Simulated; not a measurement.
# FeS: which magnetic state does the SCF reach?

Aim: see which self-consistent states FeS reaches from different starts at one fixed geometry, and which of them is lowest. FeS is taken in the deposited crystal structure (space group P4/nmm), 4 atoms in the cell. Source: COD entry 9011800; the sample's temperature and pressure aren't taken into account.

Computed with an electronic-structure code (DFT LDA+U, PAW, plane waves, scalar-relativistic; U − J = 2.2 eV on Fe d, unless a step's input says otherwise).

**1. Starting point**

Symmetry: P4/nmm, No. 129, tetragonal system. The conventional cell has a = 3.674 Å, b = 3.674 Å, c = 5.033 Å, α = 90.00°, β = 90.00°, γ = 90.00°. Fe (site symmetry -4m2) is surrounded by 4 S at 2.26 Å. S (site symmetry 4mm) has 4 Fe at 2.26 Å as nearest neighbours.

Coordinates:

```cif
data_structure
_symmetry_space_group_name_H-M 'P 1'
_symmetry_Int_Tables_number 1
_cell_length_a 3.6735
_cell_length_b 3.6735
_cell_length_c 5.0328
_cell_angle_alpha 90.000
_cell_angle_beta 90.000
_cell_angle_gamma 90.000
_cell_volume 67.92
loop_
_atom_site_label
_atom_site_type_symbol
_atom_site_fract_x
_atom_site_fract_y
_atom_site_fract_z
_atom_site_occupancy
Fe1 Fe 0.00000 0.00000 0.00000 1
Fe2 Fe 0.50000 0.50000 0.00000 1
S1 S 0.00000 0.50000 0.26020 1
S2 S 0.50000 0.00000 0.73980 1
```

Labels such as S4 number the atoms in the order of the input file.

Planned first: parallel moments, plain SCF; opposed moments +-, plain SCF; no spin polarisation; spin on, no moments given (the program may seed its own), plain SCF. What is tried next depends on their ends.

A plain SCF has the search for lower states switched off and ends at the first converged state. 

Moments by site are taken inside atomic spheres; the rest lies between them.

**2. Parallel moments, plain SCF**

The input, input.yaml:

```yaml
crystal:
  lattice:
    - [3.6735, 0.0, 0.0]
    - [0.0, 3.6735, 0.0]
    - [0.0, 0.0, 5.0328]
  atoms:
    - { symbol: Fe, position: [0.0, 0.0, 0.0], spin: 4.0 }
    - { symbol: Fe, position: [0.5, 0.5, 0.0], spin: 4.0 }
    - { symbol: S, position: [0.0, 0.5, 0.2602] }
    - { symbol: S, position: [0.5, 0.0, 0.7398] }
magnetization:
  spin_polarized: true
hamiltonian:
  xc: lda
  pseudopotentials: { kind: paw }
  hubbard: { sites: [{ species: Fe, l: d, u_eff: 2.2 }] }
basis:
  ecutwfc: 420
kpoints:
  mp_grid: { grid: [6, 6, 5] }
scf:
  occupations: { method: gaussian, width: 0.02 }
  lower_state_search: "off"
output:
  forces: true
  stress: true
```

Output:

```text
Fe: projections on atomic orbitals take those of the free atom [Ne] 3s2 3p6 3d6 4s2, of charge +0.00 (hamiltonian.pseudopotentials.projection_atoms); the dataset's partial waves leave at most 1.1e-6 of an orbital's norm unspanned inside its sphere
S: projections on atomic orbitals take those of the free atom [Ne] 3s2 3p4, of charge +0.00 (hamiltonian.pseudopotentials.projection_atoms); the dataset's partial waves leave at most 1.6e-7 of an orbital's norm unspanned inside its sphere
Engine: dft, aarch64-unknown-linux-gnu
Pseudopotentials: kind: paw
Pseudopotential: Fe, paw, valence charge 16, recommended cutoff 420 eV (normal), Fe.paw
Pseudopotential: S, paw, valence charge 6, recommended cutoff 420 eV (normal), S.paw
Functional definition: SPW92
  exchange = slater_x
  correlation = pw_c
Crystal: 4 atoms, lattice volume = 67.916 Å³
Basis set: ecut = 420 eV, 1329 PW (Γ)
Bands: 32, of which v1, the nominal top of the filled ones, is band 22 counted from 1 (21 counted from 0)
Symmetry: 16 space group operations
Space group: P4/nmm (ITA 129), of the structure as read, at distance tolerance 4.1e-5 Å
Magnetic group: BNS 129.411 (UNI 1071), of the structure as read, at distance tolerance 4.1e-5 Å
k-points: 30 of 180
Non-local potential: Fe, projectors of the file, l = 0: 3, l = 1: 2, l = 2: 3, l = 3: 1
Non-local potential: S, projectors of the file, l = 0: 2, l = 1: 2, l = 2: 2
PAW form: soft (Blöchl's): semilocal exchange-correlation on the pseudo side does not see the compensation charge
PAW frozen core: Fe, regenerated for the run's functional, and the local potential with it (the file was generated under x = pbe(κ = 0.804, μ = 0.2195149727645171), c = pbe(β = 0.06672455060314922))
PAW frozen core: S, regenerated for the run's functional, and the local potential with it (the file was generated under x = pbe(κ = 0.804, μ = 0.2195149727645171), c = pbe(β = 0.06672455060314922))
PAW one-centre angular grid: Fe, 590 points (default); XC on 64 Gauss nodes
PAW one-centre angular grid: S, 110 points (default); XC on 64 Gauss nodes
Initial density: superposition of atomic densities (chi_scale 0.1, normalization cell, long waves kept (reshape's long-wave potential 0.05 eV rms))
Starting moments: Σ|m| = 8 μB on 2 of 4 sites
Initial wavefunctions: pseudopotential atomic-orbital guess
Functional: x = slater, c = lda
SCF iter   1: F=—  HF=-10579.399763 eV  |F-HF|=—  |Δ(HF+E_count)|=         —  Δρ=1.67e-1 (↑3.67e-2 ↓1.67e-1)  dr2=3.14e1  dr2_m=5.00e0  M=4.507 μB ∫|m|=4.723 μB  β_m=0.30  ethr=3.10e-3  ⟨swp⟩=7.0  Hψ=8819  notcnv=0
preconditioner: auto → Resta (q_TF=auto, 2.538 Å⁻¹)  ε∞=6.3  [insulator: Δε(μ)=0.030 eV  Ē_g=10.336 eV  σ=0.020 eV  W_gap=0.52  n_scr=20 (ndim 8)  ℏωp=23.8 eV  f_vac=0.000  D(μ)=2.77/eV (n_scr^D=20)  ε∞_Penn≈6.3]
spin=Collinear: Resta preconditioning applied to the charge; magnetization (m = ρ↑ − ρ↓) channel mixes plain (no charge-response kernel on spin).
SCF iter   2: F=—  HF=-10577.160570 eV  |F-HF|=—  |Δ(HF+E_count)|=    2.24e0  Δρ=6.53e-2 (↑6.53e-2 ↓3.02e-2)  dr2=3.32e0  dr2_m=4.46e-1  M=7.228 μB ∫|m|=7.244 μB  β_m=0.30  ethr=3.10e-3  ⟨swp⟩=3.0  Hψ=4424  notcnv=0  defer=249
preconditioner: auto → Kerker (q_TF=auto, 2.538 Å⁻¹)  [metal: Δε(μ)=0.019 eV  Ē_g=10.099 eV  σ=0.020 eV  W_gap=0.45  n_scr=20 (ndim 8)  ℏωp=23.8 eV  f_vac=0.000  D(μ)=2.59/eV (n_scr^D=20)]
spin=Collinear: Kerker preconditioning applied to the charge; magnetization (m = ρ↑ − ρ↓) channel mixes plain (no charge-response kernel on spin).
SCF iter   3: F=—  HF=-10576.686643 eV  |F-HF|=—  |Δ(HF+E_count)|=   4.74e-1  Δρ=4.15e-2 (↑4.15e-2 ↓3.11e-2)  dr2=1.22e0  dr2_m=6.59e-1  M=6.902 μB ∫|m|=6.918 μB  β_m=0.30  ethr=3.10e-3  ⟨swp⟩=2.5  Hψ=3426  notcnv=0  defer=223
Mixer restart at iter 3: flushing history
spin-set hold released at iteration 3 (the charge has settled, or the pull on large starting moments outlasts its swing): the magnetisation degrees of freedom join the quasi-Newton model from the next iteration; the mixer history was flushed
SCF iter   4: F=—  HF=-10576.676471 eV  |F-HF|=—  |Δ(HF+E_count)|=   1.02e-2  Δρ=3.07e-2 (↑3.04e-2 ↓3.07e-2)  dr2=9.21e-1  dr2_m=5.05e-1  M=6.678 μB ∫|m|=6.700 μB  β_m=0.64  ethr=2.76e-3  ⟨swp⟩=2.0  Hψ=2124  notcnv=0  defer=223
SCF iter   5: F=—  HF=-10576.745802 eV  |F-HF|=—  |Δ(HF+E_count)|=   6.93e-2  Δρ=1.97e-2 (↑1.97e-2 ↓1.91e-2)  dr2=6.86e-1  dr2_m=3.00e-3  M=6.588 μB ∫|m|=6.613 μB  β_m=0.54  ethr=2.09e-3  ⟨swp⟩=2.6  Hψ=2941  notcnv=0  defer=222
SCF iter   6: F=—  HF=-10576.596598 eV  |F-HF|=—  |Δ(HF+E_count)|=   1.49e-1  Δρ=3.78e-3 (↑3.15e-3 ↓3.78e-3)  dr2=5.22e-2  dr2_m=2.09e-3  M=6.168 μB ∫|m|=6.202 μB  β_m=0.75  ethr=1.56e-3  ⟨swp⟩=2.4  Hψ=3194  notcnv=0  defer=223
SCF iter   7: F=—  HF=-10576.591925 eV  |F-HF|=—  |Δ(HF+E_count)|=   4.67e-3  Δρ=2.25e-3 (↑1.42e-3 ↓2.25e-3)  dr2=7.32e-3  dr2_m=1.16e-3  M=6.207 μB ∫|m|=6.236 μB  β_m=0.88  ethr=1.19e-4  ⟨swp⟩=2.0  Hψ=2403  notcnv=0  defer=224
SCF iter   8: F=—  HF=-10576.591988 eV  |F-HF|=—  |Δ(HF+E_count)|=   6.26e-5  Δρ=5.55e-4 (↑3.67e-4 ↓5.55e-4)  dr2=8.19e-4  dr2_m=5.85e-5  M=6.229 μB ∫|m|=6.258 μB  β_m=0.94  ethr=1.66e-5  ⟨swp⟩=2.2  Hψ=2758  notcnv=0  defer=224
SCF iter   9: F=—  HF=-10576.591948 eV  |F-HF|=—  |Δ(HF+E_count)|=   4.00e-5  Δρ=1.50e-4 (↑1.50e-4 ↓1.22e-4)  dr2=3.51e-5  dr2_m=2.24e-6  M=6.235 μB ∫|m|=6.264 μB  β_m=0.97  ethr=1.86e-6  ⟨swp⟩=2.0  Hψ=2365  notcnv=0  defer=224
SCF iter  10: F=—  HF=-10576.591945 eV  |F-HF|=—  |Δ(HF+E_count)|=   2.71e-6  Δρ=3.16e-5 (↑1.58e-5 ↓3.16e-5)  dr2=7.90e-7  dr2_m=1.56e-7  M=6.238 μB ∫|m|=6.267 μB  β_m=0.98  ethr=7.97e-8  ⟨swp⟩=2.7  Hψ=2545  notcnv=0  defer=224
SCF iter  11: F=—  HF=-10576.591946 eV  |F-HF|=—  |Δ(HF+E_count)|=   6.63e-7  Δρ=1.52e-5 (↑7.53e-6 ↓1.52e-5)  dr2=2.56e-7  dr2_m=1.81e-8  M=6.238 μB ∫|m|=6.267 μB  β_m=0.99  ethr=1.80e-9  ⟨swp⟩=2.0  Hψ=2395  notcnv=0  defer=224
SCF iter  12: F=-10576.591946 eV  HF=-10576.591946 eV  |F-HF|=6.11e-9  |Δ(HF+E_count)|=   7.84e-8  Δρ=6.67e-6 (↑1.83e-6 ↓6.67e-6)  dr2=2.36e-8  dr2_m=5.66e-9  M=6.238 μB ∫|m|=6.267 μB  ethr=2.27e-10  ⟨swp⟩=4.0  Hψ=5302  notcnv=0
the last iteration of the SCF fills more bands at one k-point than at another: 22 at σ=↑ k=11 and 26 at σ=↑ k=15; 17 at σ=↓ k=0 and 20 at σ=↓ k=9 (a band counts as filled where it holds over half of its capacity, the bands of one level by their mean; [...]
SCF 1 converged in 12 iterations: F = -10576.591946 eV  dr2 = 2.36e-8
SCF converged after 12 iterations
Magnetization: 6.2382 μB (25.1191 up, 18.8809 down)
Absolute magnetization: 6.2670 μB (∫|ρ↑−ρ↓|, with the PAW one-centre terms)
Spin contamination: 0.1253 ħ² per cell (⟨S²⟩ above its minimum at these occupations)
Per-site moments (μB) at R_I (Å): [(2.7794938183642652, 0.9305081453144763), (2.7794938183642643, 0.9305081453144763), (0.0854001625713822, 0.9305081453144763), (0.08540016257138214, 0.9305081453144763)]
Free energy (F): -10576.591946 eV
Harris-Foulkes:  -10576.591946 eV  (|F-HF|=6.11e-9)
Internal energy: -10576.591171 eV  (E = F + TS)
E sigma→0 (E₀):  -10576.591558 eV
Entropy (-TS):   -0.000775 eV (-0.194 meV/atom)
Fermi energy:    9.400080 eV
--- Per-component energies (eV) ---
  E_band       = -707.862790
  E_kinetic    = 913.859073
  E_local      = -7429.827376  (includes V_loc(G=0)·N_el)
  E_nonlocal   = 514.255621
  E_hartree    = 3196.445611
  E_xc         = -425.075911
  E_vxc        = -476.475599  (∫ρ·V_xc dr)
  E_hubbard    = 2.866571  (on-site DFT+U / exact-exchange correction)
  E_vhub       = -9.025327  (the Hubbard potential's part of the band-sum identity)
  E_paw        = -3753.048133  (= ΣΔE_a)
  E_vpaw       = -613.531153  (= ΣTr[D̂ρ^β])
  E_aug_tail   = 0.001482  (compensation charges beyond the density's cutoff)
  E_ewald      = -3597.177576
  E_core_change = 1.109466  (= ΣΔE_core)
  E_smearing   = -0.000775  (= −TS)
  E_closure    = -0.000000  (closes the sum)
  Σ components = -10576.591946   (vs F -10576.591946, Δ=0.00e0)
--- Forces (eV/Å), atoms counted from 1 ---
  atom   1  Fe     0.00000000     0.00000000    -0.00000000
  atom   2  Fe     0.00000000     0.00000000    -0.00000000
  atom   3  S      0.00000000     0.00000000     0.68406056
  atom   4  S      0.00000000     0.00000000    -0.68406056
  max |Σ_I F_I| component: 1.11e-16 eV/Å
--- Stress (GPa, compression-positive) ---
        0.414800       0.000000       0.000000
        0.000000       0.414800       0.000000
        0.000000       0.000000       3.332644
  P = ⅓ Tr σ = 1.3874 GPa (13.874 kbar)
Occupation matrices written to <dir>
```

Wall time 6 s (2 threads of an Arm CPU, shared host); peak memory 0.43 GiB.

End: ferromagnetic, site moments Fe1 2.78, Fe2 2.78 μB, total 6.24 μB per cell, no gap on the k-mesh.

**3. Opposed moments +-, plain SCF**

input.yaml: that of step 2 with these lines changed.

```diff
@@ -7,3 +7,3 @@
     - { symbol: Fe, position: [0.0, 0.0, 0.0], spin: 4.0 }
-    - { symbol: Fe, position: [0.5, 0.5, 0.0], spin: 4.0 }
+    - { symbol: Fe, position: [0.5, 0.5, 0.0], spin: -4.0 }
     - { symbol: S, position: [0.0, 0.5, 0.2602] }
```

Output:

```text
[... 12 lines as in an earlier run ...]
Symmetry: 8 space group operations
Space group: P-4m2 (ITA 115), of the structure as read, at distance tolerance 4.1e-5 Å
Magnetic group: BNS 129.418 (UNI 1078), of the structure as read, at distance tolerance 4.1e-5 Å
k-points: 30 of 180 (time reversal used)
[... 8 lines as in an earlier run ...]
Starting moments: Σ|m| = 8 μB on 2 of 4 sites
Starting magnetic order: antiferromagnet; an inversion exchanges its spin sublattices: spin-degenerate at every k-point
[... 2 lines as in an earlier run ...]
SCF iter   1: F=—  HF=-10580.106966 eV  |F-HF|=—  |Δ(HF+E_count)|=         —  Δρ=1.21e-1 (↑1.21e-1 ↓1.21e-1)  dr2=3.00e1  dr2_m=5.13e0  M=0.000 μB ∫|m|=4.756 μB  β_m=0.30  ethr=3.10e-3  ⟨swp⟩=6.0  Hψ=8654  notcnv=0  defer=1
preconditioner: auto → Resta (q_TF=auto, 2.538 Å⁻¹)  ε∞=6.3  [insulator: Δε(μ)=0.049 eV  Ē_g=10.386 eV  σ=0.020 eV  W_gap=0.79  n_scr=20 (ndim 8)  ℏωp=23.8 eV  f_vac=0.000  D(μ)=1.20/eV (n_scr^D=6)  ε∞_Penn≈6.3]
[... 1 line as in an earlier run ...]
SCF iter   2: F=—  HF=-10577.422295 eV  |F-HF|=—  |Δ(HF+E_count)|=    2.68e0  Δρ=6.47e-2 (↑6.47e-2 ↓6.47e-2)  dr2=2.52e0  dr2_m=1.70e0  M=0.000 μB ∫|m|=6.174 μB  β_m=0.30  ethr=3.10e-3  ⟨swp⟩=3.0  Hψ=4322  notcnv=0  defer=300
Mixer restart at iter 2: flushing history
preconditioner: auto → Kerker (q_TF=auto, 2.538 Å⁻¹)  [metal: Δε(μ)=0.001 eV  Ē_g=10.110 eV  σ=0.020 eV  W_gap=0.02  n_scr=20 (ndim 8)  ℏωp=23.8 eV  f_vac=0.000  D(μ)=6.02/eV (n_scr^D=66)]
[... 1 line as in an earlier run ...]
spin-set hold released at iteration 2 (the charge has settled, or the pull on large starting moments outlasts its swing): the magnetisation degrees of freedom join the quasi-Newton model from the next iteration; the mixer history was flushed
SCF iter   3: F=—  HF=-10577.186881 eV  |F-HF|=—  |Δ(HF+E_count)|=   2.35e-1  Δρ=4.82e-2 (↑4.82e-2 ↓4.82e-2)  dr2=1.40e0  dr2_m=1.31e0  M=-0.000 μB ∫|m|=5.818 μB  β_m=0.53  ethr=3.10e-3  ⟨swp⟩=2.8  Hψ=3473  notcnv=0  defer=290
SCF iter   4: F=—  HF=-10577.247107 eV  |F-HF|=—  |Δ(HF+E_count)|=   6.02e-2  Δρ=3.09e-2 (↑3.09e-2 ↓3.08e-2)  dr2=6.93e-1  dr2_m=5.26e-1  M=0.000 μB ∫|m|=5.614 μB  β_m=0.76  ethr=3.10e-3  ⟨swp⟩=2.0  Hψ=1934  notcnv=0  defer=290
SCF iter   5: F=—  HF=-10577.237493 eV  |F-HF|=—  |Δ(HF+E_count)|=   9.61e-3  Δρ=6.45e-3 (↑6.03e-3 ↓6.45e-3)  dr2=4.51e-2  dr2_m=9.95e-3  M=-0.010 μB ∫|m|=5.184 μB  β_m=0.88  ethr=1.58e-3  ⟨swp⟩=3.1  Hψ=3252  notcnv=0  defer=308
SCF iter   6: F=—  HF=-10577.289072 eV  |F-HF|=—  |Δ(HF+E_count)|=   5.16e-2  Δρ=6.27e-3 (↑5.20e-3 ↓6.27e-3)  dr2=4.04e-2  dr2_m=7.14e-3  M=0.011 μB ∫|m|=5.178 μB  β_m=0.94  ethr=1.02e-4  ⟨swp⟩=2.4  Hψ=2597  notcnv=0  defer=308
SCF iter   7: F=—  HF=-10577.368482 eV  |F-HF|=—  |Δ(HF+E_count)|=   7.94e-2  Δρ=1.78e-2 (↑1.78e-2 ↓1.75e-2)  dr2=7.96e-1  dr2_m=1.00e-2  M=-0.059 μB ∫|m|=5.195 μB  β_m=0.67  ethr=9.17e-5  ⟨swp⟩=3.0  Hψ=3705  notcnv=0  defer=308  recentre
SCF iter   8: F=—  HF=-10577.327653 eV  |F-HF|=—  |Δ(HF+E_count)|=   4.08e-2  Δρ=1.87e-3 (↑1.16e-3 ↓1.87e-3)  dr2=3.40e-3  dr2_m=7.98e-4  M=0.005 μB ∫|m|=5.248 μB  β_m=0.74  ethr=9.17e-5  ⟨swp⟩=3.0  Hψ=3655  notcnv=0  defer=326
SCF iter   9: F=—  HF=-10577.327696 eV  |F-HF|=—  |Δ(HF+E_count)|=   4.36e-5  Δρ=6.20e-4 (↑6.20e-4 ↓4.78e-4)  dr2=3.75e-4  dr2_m=1.19e-4  M=0.001 μB ∫|m|=5.273 μB  β_m=0.87  ethr=7.73e-6  ⟨swp⟩=2.0  Hψ=2348  notcnv=0  defer=326
SCF iter  10: F=—  HF=-10577.327750 eV  |F-HF|=—  |Δ(HF+E_count)|=   5.32e-5  Δρ=2.13e-4 (↑1.78e-4 ↓2.13e-4)  dr2=5.32e-5  dr2_m=6.89e-6  M=0.001 μB ∫|m|=5.290 μB  β_m=0.94  ethr=8.52e-7  ⟨swp⟩=2.0  Hψ=2440  notcnv=0  defer=326
SCF iter  11: F=—  HF=-10577.327769 eV  |F-HF|=—  |Δ(HF+E_count)|=   1.94e-5  Δρ=1.10e-4 (↑8.71e-5 ↓1.10e-4)  dr2=2.72e-5  dr2_m=3.29e-7  M=0.001 μB ∫|m|=5.288 μB  β_m=0.97  ethr=1.21e-7  ⟨swp⟩=2.2  Hψ=2332  notcnv=0  defer=326
SCF iter  12: F=—  HF=-10577.327767 eV  |F-HF|=—  |Δ(HF+E_count)|=   2.35e-6  Δρ=3.91e-5 (↑2.97e-5 ↓3.91e-5)  dr2=2.48e-6  dr2_m=2.19e-7  M=0.000 μB ∫|m|=5.289 μB  β_m=0.98  ethr=6.18e-8  ⟨swp⟩=1.8  Hψ=1683  notcnv=0  defer=326
SCF iter  13: F=—  HF=-10577.327767 eV  |F-HF|=—  |Δ(HF+E_count)|=   5.64e-7  Δρ=2.25e-5 (↑1.65e-5 ↓2.25e-5)  dr2=7.98e-7  dr2_m=6.25e-8  M=0.000 μB ∫|m|=5.289 μB  β_m=0.99  ethr=5.63e-9  ⟨swp⟩=2.1  Hψ=1954  notcnv=0  defer=326
SCF iter  14: F=—  HF=-10577.327767 eV  |F-HF|=—  |Δ(HF+E_count)|=   1.19e-7  Δρ=1.22e-5 (↑1.22e-5 ↓7.93e-6)  dr2=2.37e-7  dr2_m=4.96e-9  M=0.000 μB ∫|m|=5.289 μB  β_m=0.90  ethr=1.81e-9  ⟨swp⟩=2.1  Hψ=2162  notcnv=0  defer=326
SCF iter  15: F=-10577.327767 eV  HF=-10577.327767 eV  |F-HF|=1.92e-8  |Δ(HF+E_count)|=   2.90e-8  Δρ=3.91e-6 (↑3.09e-6 ↓3.91e-6)  dr2=2.42e-8  dr2_m=6.03e-10  M=0.000 μB ∫|m|=5.289 μB  ethr=2.27e-10  ⟨swp⟩=4.0  Hψ=5429  notcnv=0
the last iteration of the SCF fills more bands at one k-point than at another: 21 at σ=↑ k=29 and 23 at σ=↑ k=27; 21 at σ=↓ k=29 and 23 at σ=↓ k=27 (a band counts as filled where it holds over half of its capacity, the bands of one level by their mean; [...]
SCF 1 converged in 15 iterations: F = -10577.327767 eV  dr2 = 2.42e-8
SCF converged after 15 iterations
Magnetization: 0.0001 μB (22.0000 up, 22.0000 down)
Absolute magnetization: 5.2880 μB (∫|ρ↑−ρ↓|, with the PAW one-centre terms)
Spin contamination: 2.4328 ħ² per cell (⟨S²⟩ above its minimum at these occupations)
Per-site moments (μB) at R_I (Å): [(2.3730765347383898, 0.9305081453144763), (-2.373004554290865, 0.9305081453144763), (-2.6490466649851716e-6, 0.9305081453144763), (-2.6490466649084664e-6, 0.9305081453144763)]
Free energy (F): -10577.327767 eV
Harris-Foulkes:  -10577.327767 eV  (|F-HF|=1.92e-8)
Internal energy: -10577.327568 eV  (E = F + TS)
E sigma→0 (E₀):  -10577.327668 eV
Entropy (-TS):   -0.000200 eV (-0.050 meV/atom)
Fermi energy:    9.524405 eV
--- Per-component energies (eV) ---
  E_band       = -700.699137
  E_kinetic    = 916.983285
  E_local      = -7439.313953  (includes V_loc(G=0)·N_el)
  E_nonlocal   = 511.222510
  E_hartree    = 3204.795886
  E_xc         = -425.605892
  E_vxc        = -477.186156  (∫ρ·V_xc dr)
  E_hubbard    = 2.943906  (on-site DFT+U / exact-exchange correction)
  E_vhub       = -9.105969  (the Hubbard potential's part of the band-sum identity)
  E_paw        = -3752.286691  (= ΣΔE_a)
  E_vpaw       = -612.876237  (= ΣTr[D̂ρ^β])
  E_aug_tail   = 0.001491  (compensation charges beyond the density's cutoff)
  E_ewald      = -3597.177576
  E_core_change = 1.109466  (= ΣΔE_core)
  E_smearing   = -0.000200  (= −TS)
  E_closure    = 0.000000  (closes the sum)
  Σ components = -10577.327767   (vs F -10577.327767, Δ=0.00e0)
--- Forces (eV/Å), atoms counted from 1 ---
  atom   1  Fe     0.00000000     0.00000000     0.00000000
  atom   2  Fe    -0.00000000     0.00000000     0.00000000
  atom   3  S      0.00000000     0.00000000    -0.55680194
  atom   4  S     -0.00000000     0.00000000     0.55680194
  max |Σ_I F_I| component: 0.00e0 eV/Å
--- Stress (GPa, compression-positive) ---
       -3.933286       0.000000       0.000000
        0.000000      -3.933286       0.000000
        0.000000       0.000000      -3.518520
  P = ⅓ Tr σ = -3.7950 GPa (-37.950 kbar)
Occupation matrices written to <dir>
```

Wall time 10 s (2 threads of an Arm CPU, shared host); peak memory 0.39 GiB.

Result: antiferromagnetic (magnetic neighbours of Fe1 with a moment over 0.3 of its own that point the other way: 4 of 4 at 2.60 Å, 0 of 4 at 3.67 Å), site moments Fe1 2.37, Fe2 -2.37 μB, total 0.00 μB per cell, no gap on the k-mesh. Against step 2, the lowest until now, it is 184 meV/atom lower.

**4. No spin polarisation**

input.yaml: that of step 3 with these lines changed.

```diff
@@ -6,8 +6,6 @@
   atoms:
-    - { symbol: Fe, position: [0.0, 0.0, 0.0], spin: 4.0 }
-    - { symbol: Fe, position: [0.5, 0.5, 0.0], spin: -4.0 }
+    - { symbol: Fe, position: [0.0, 0.0, 0.0] }
+    - { symbol: Fe, position: [0.5, 0.5, 0.0] }
     - { symbol: S, position: [0.0, 0.5, 0.2602] }
     - { symbol: S, position: [0.5, 0.0, 0.7398] }
-magnetization:
-  spin_polarized: true
 hamiltonian:
```

Output (excerpt; [...] marks lines left out):

```text
[... 11 lines as in an earlier run ...]
Bands: 26, of which v1, the nominal top of the filled ones, is band 22 counted from 1 (21 counted from 0)
[... 10 lines as in an earlier run ...]
[...]
[... 2 lines as in an earlier run ...]
SCF iter   1: F=—  HF=-10584.292073 eV  |F-HF|=—  |Δ(HF+E_count)|=         —  Δρ=2.65e-1  dr2=7.38e1  ethr=3.10e-3  ⟨swp⟩=5.8  Hψ=3285  notcnv=0
[...]
  atom   1  Fe     0.00000000     0.00000000     0.00000000
  atom   2  Fe     0.00000000     0.00000000     0.00000000
  atom   3  S      0.00000000     0.00000000    -2.74915680
  atom   4  S      0.00000000     0.00000000     2.74915680
[...]
--- Stress (GPa, compression-positive) ---
      -21.273197       0.000000       0.000000
        0.000000     -21.273197       0.000000
        0.000000       0.000000     -17.367435
  P = ⅓ Tr σ = -19.9713 GPa (-199.713 kbar)
Occupation matrices written to <dir>
```

It took 3.3 s on 2 threads of an Arm CPU, shared host; peak memory 0.37 GiB.

The state reached is non-magnetic (no spin polarisation), no gap on the k-mesh. Against step 3, the lowest until now, it is 227 meV/atom higher.

[end of part 1 of 3]
